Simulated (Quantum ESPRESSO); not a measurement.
**MnPd under changes of volume**

One of the cells (15.042 Å³/atom); the others are scaled copies at fixed shape and fractional positions:

```
Pd Mn
1.0
     3.11013    0.00000    0.00000
     0.00000    3.11013    0.00000
     0.00000    0.00000    3.11013
Pd Mn
1 1
Direct
  0.50000 0.50000 0.50000
  0.00000 0.00000 0.00000
```

The cell comes from a database or a generator and needn't be the stable form of this composition.

```yaml
Program: Quantum ESPRESSO 7.5
Functional: PBEsol
Potentials_or_basis: GBRV 1.5 PBEsol
Cutoff: 612 eV
Density_cutoff: 4898 eV
k_mesh: 9 × 9 × 9
Occupations: fermi-dirac, width 0.05 eV
Spin: collinear spin, ferromagnetic start
Starting_moments: "[0.0, 4.0] μB"
```

| volume (Å³/atom) | energy over the lowest point (meV/atom) | pressure (GPa) | moment (μB per cell) |
| --- | --- | --- | --- |
| 14.139 | 2.91 | 3.1 | 4.31 |
| 14.440 | 0.00 | -0.4 | 4.32 |
| 14.741 | ? | ? | ? |
| 15.042 | 11.57 | -6.0 | 4.38 |
| 15.343 | 24.42 | -8.2 | 4.42 |
| 15.644 | 41.08 | -10.2 | 4.46 |
| 15.944 | 61.06 | -11.9 | 4.50 |

Q: What does the run at 14.741 Å³/atom give?

A: Energy over the lowest point 3.20 meV/atom; pressure -3.4 GPa; moment 4.35 μB per cell.

Worked out: A Birch-Murnaghan fit of order 3 (a polynomial in V^(-2/3)) to the other rows has its minimum at 14.43 Å³/atom with B0 = V·E''(V) = 155 GPa and B' = 6.1. It gives 3.18 meV/atom at 14.741 Å³/atom, against the run's 3.20, and -dE/dV = -3.1 GPa, against -3.4. A parabola through the other rows of the moment, of slope 0.0919 μB per Å³/atom there, gives 4.35 μB, against the run's 4.35.

Energies are extrapolated to zero smearing.

Time and hardware: 7 timed runs behind this (PBEsol single point; inputs of 2 atoms) took 8.7 to 12 s of wall time each (median 9 s), on 2 MPI ranks of Intel Xeon 6975P-C (Granite Rapids). Launch command: `OMP_NUM_THREADS=1 mpirun -n 2 pw.x -nk 2 -in pw.in > pw.out`. The hosts were shared with other jobs.
